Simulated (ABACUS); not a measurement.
# SiTe2 (P-3m1) in ABACUS: notebook, part 2 of 2

ABACUS 3.10.1. Earlier steps stand in the parts before.

### 3 Equation of state, PBE, 28.34 Å³/atom (volume scaled by 0.96)

The input, INPUT:

```
INPUT_PARAMETERS
suffix              SiTe2
calculation         scf
basis_type          lcao
pseudo_dir          ./
orbital_dir         ./
symmetry            1
dft_functional      pbe
ecutwfc             100
pseudo_rcut         10
nspin               1
nbands              22
ks_solver           genelpa
smearing_method     fd
smearing_sigma      0.00367493
scf_thr             1e-07
scf_nmax            100
mixing_type         broyden
mixing_beta         0.7
cal_force           1
cal_stress          1
out_mul             1
```

The input, STRU:

```
ATOMIC_SPECIES
Te 127.6000 Te.upf
Si 28.0850 Si.upf

NUMERICAL_ORBITAL
Te_confined-atom_8au_3s3p3d1f.orb
Si_confined-atom_7au_3s3p2d1f.orb

LATTICE_CONSTANT
1.8897261246

LATTICE_VECTORS
3.7491063681 0.0000000000 0.0000000000
-1.8745531840 3.2468213562 0.0000000000
0.0000000000 0.0000000000 6.9834113420

ATOMIC_POSITIONS
Direct

Te
0.0
2
0.6666666667 0.3333333333 0.2265916000 1 1 1
0.3333333333 0.6666666667 0.7734084000 1 1 1

Si
0.0
1
0.0000000000 0.0000000000 0.0000000000 1 1 1
```

The input, KPT:

```
K_POINTS
0
Gamma
8 8 4 0 0 0
```

Potentials or basis: PseudoDojo NC SR 0.4.1 PBE standard, TZDP LCAO (the cutoffs set its grid).

Started as:

```console
$ OMP_NUM_THREADS=1 mpirun -np 4 abacus > log
```

Hardware: 4 MPI ranks of AMD EPYC 7B13 (Zen 3), shared host.

Results (log left out):

| Item | Value |
| --- | --- |
| Free energy | -5821.5396 eV |
| Pressure | 3.6 GPa |
| Largest force | 0.662 eV/Å |
| Band gap on the k mesh | none (metal or under the smearing width) |
| Mulliken charges | Te -0.25; Si +0.50 e |

Caveat: the atomic orbitals were generated for these runs and aren't a published set; Mulliken charges move with the basis; this functional lacks dispersion, which binds the layers, so the pressure and a relaxed spacing across them are unreliable; the basis of atomic orbitals isn't converged, which shifts pressures, moduli and gaps.

### 4 Equation of state, PBE, 28.93 Å³/atom (volume scaled by 0.98)

INPUT is that of step 3.

STRU, as its differences from that of step 3:

```diff
@@ -12,5 +12,5 @@
 LATTICE_VECTORS
-3.7491063681 0.0000000000 0.0000000000
--1.8745531840 3.2468213562 0.0000000000
-0.0000000000 0.0000000000 6.9834113420
+3.7749630912 0.0000000000 0.0000000000
+-1.8874815455 3.2692139353 0.0000000000
+0.0000000000 0.0000000000 7.0315743215
```

KPT is that of step 3.

Started as:

```console
$ OMP_NUM_THREADS=1 mpirun -np 4 abacus > log
```

Hardware: 4 MPI ranks of AMD EPYC 7B13 (Zen 3), shared host.

Results (log left out):

```
Free energy            : -5821.5725 eV
Pressure               : 2.3 GPa
Largest force          : 0.474 eV/Å
Band gap on the k mesh : none (metal or under the smearing width)
Mulliken charges       : Te -0.25; Si +0.50 e
```

Caveat: the atomic orbitals were generated for these runs and aren't a published set; Mulliken charges move with the basis; this functional lacks dispersion, which binds the layers, so the pressure and a relaxed spacing across them are unreliable; the basis of atomic orbitals isn't converged, which shifts pressures, moduli and gaps.

### 5 Equation of state, PBE, 29.52 Å³/atom

INPUT is that of step 4.

STRU, as its differences from that of step 4:

```diff
@@ -12,5 +12,5 @@
 LATTICE_VECTORS
-3.7749630912 0.0000000000 0.0000000000
--1.8874815455 3.2692139353 0.0000000000
-0.0000000000 0.0000000000 7.0315743215
+3.8004703723 0.0000000000 0.0000000000
+-1.9002351861 3.2913038887 0.0000000000
+0.0000000000 0.0000000000 7.0790864000
```

KPT is that of step 4.

Started as:

```console
$ OMP_NUM_THREADS=1 mpirun -np 4 abacus > log
```

It converged, with:

```
Free energy            : -5821.5911 eV
Pressure               : 1.1 GPa
Largest force          : 0.301 eV/Å
Band gap on the k mesh : none (metal or under the smearing width)
Mulliken charges       : Te -0.25; Si +0.50 e
```

Caveat: the atomic orbitals were generated for these runs and aren't a published set; Mulliken charges move with the basis; this functional lacks dispersion, which binds the layers, so the pressure and a relaxed spacing across them are unreliable; the basis of atomic orbitals isn't converged, which shifts pressures, moduli and gaps.

### 6 Equation of state, PBE, 30.11 Å³/atom (volume scaled by 1.02)

INPUT is that of step 5.

STRU, as its differences from that of step 5:

```diff
@@ -12,5 +12,5 @@
 LATTICE_VECTORS
-3.8004703723 0.0000000000 0.0000000000
--1.9002351861 3.2913038887 0.0000000000
-0.0000000000 0.0000000000 7.0790864000
+3.8256397838 0.0000000000 0.0000000000
+-1.9128198918 3.3131012384 0.0000000000
+0.0000000000 0.0000000000 7.1259691332
```

KPT is that of step 5.

Potentials or basis: PseudoDojo NC SR 0.4.1 PBE standard, TZDP LCAO (the cutoffs set its grid).

Started as:

```console
$ OMP_NUM_THREADS=1 mpirun -np 4 abacus > log
```

It converged, with:

* Free energy: -5821.5974 eV
* Pressure: 0.0 GPa
* Largest force: 0.141 eV/Å
* Band gap on the k mesh: none (metal or under the smearing width)
* Mulliken charges: Te -0.25; Si +0.50 e

Caveat: the atomic orbitals were generated for these runs and aren't a published set; Mulliken charges move with the basis; this functional lacks dispersion, which binds the layers, so the pressure and a relaxed spacing across them are unreliable; the basis of atomic orbitals isn't converged, which shifts pressures, moduli and gaps.

### 7 Equation of state, PBE, 30.70 Å³/atom (volume scaled by 1.04)

INPUT is that of step 6.

STRU, as its differences from that of step 6:

```diff
@@ -12,5 +12,5 @@
 LATTICE_VECTORS
-3.8256397838 0.0000000000 0.0000000000
--1.9128198918 3.3131012384 0.0000000000
-0.0000000000 0.0000000000 7.1259691332
+3.8504822966 0.0000000000 0.0000000000
+-1.9252411483 3.3346154857 0.0000000000
+0.0000000000 0.0000000000 7.1722429566
```

KPT is that of step 6.

Started as:

```console
$ OMP_NUM_THREADS=1 mpirun -np 4 abacus > log
```

Hardware: 4 MPI ranks of AMD EPYC 7B13 (Zen 3), shared host.

The run converged. Its results:

```yaml
Free_energy: -5821.5923 eV
Pressure: -0.9 GPa
Largest_force: 0.005 eV/Å
Band_gap_on_the_k_mesh: none (metal or under the smearing width)
Mulliken_charges: Te -0.25; Si +0.50 e
```

Caveat: the atomic orbitals were generated for these runs and aren't a published set; Mulliken charges move with the basis; this functional lacks dispersion, which binds the layers, so the pressure and a relaxed spacing across them are unreliable; the basis of atomic orbitals isn't converged, which shifts pressures, moduli and gaps.

### 8 Equation of state, PBE, 31.29 Å³/atom (volume scaled by 1.06)

INPUT is that of step 7.

STRU, as its differences from that of step 7:

```diff
@@ -12,5 +12,5 @@
 LATTICE_VECTORS
-3.8504822966 0.0000000000 0.0000000000
--1.9252411483 3.3346154857 0.0000000000
-0.0000000000 0.0000000000 7.1722429566
+3.8750083228 0.0000000000 0.0000000000
+-1.9375041614 3.3558556474 0.0000000000
+0.0000000000 0.0000000000 7.2179272645
```

KPT is that of step 7.

Started as:

```console
$ OMP_NUM_THREADS=1 mpirun -np 4 abacus > log
```

Hardware: 4 MPI ranks of AMD EPYC 7B13 (Zen 3), shared host.

It converged, with:

```yaml
Free_energy: -5821.5772 eV
Pressure: -1.8 GPa
Largest_force: 0.141 eV/Å
Band_gap_on_the_k_mesh: none (metal or under the smearing width)
Mulliken_charges: Te -0.25; Si +0.49 e
```

Caveat: the atomic orbitals were generated for these runs and aren't a published set; Mulliken charges move with the basis; this functional lacks dispersion, which binds the layers, so the pressure and a relaxed spacing across them are unreliable; the basis of atomic orbitals isn't converged, which shifts pressures, moduli and gaps.

### 9 Equation of state, PBE

Potentials or basis: PseudoDojo NC SR 0.4.1 PBE standard, TZDP LCAO (the cutoffs set its grid).

This step only gathers the single runs of the series.

What came out:

* Equilibrium volume: 30.13 Å³/atom
* Bulk modulus at fixed shape and positions: 52 GPa
* Pressure derivative of the bulk modulus: 4.6

Energy against volume, from the lowest point:
```tsv
volume (Å³/atom)	energy (meV/atom)
27.745	35.39
28.336	19.27
28.926	8.30
29.516	2.10
30.107	0.00
30.697	1.70
31.287	6.72
```

Caveat: the atomic orbitals were generated for these runs and aren't a published set; the cell was scaled at fixed shape and fractional positions, which overstates the stiffness of a crystal with free parameters, most of all of layers and chains; this functional lacks dispersion, which binds the layers, so the pressure and a relaxed spacing across them are unreliable; the basis of atomic orbitals isn't converged, which shifts pressures, moduli and gaps. The run has no spin-orbit coupling, so splittings on Te are missing.
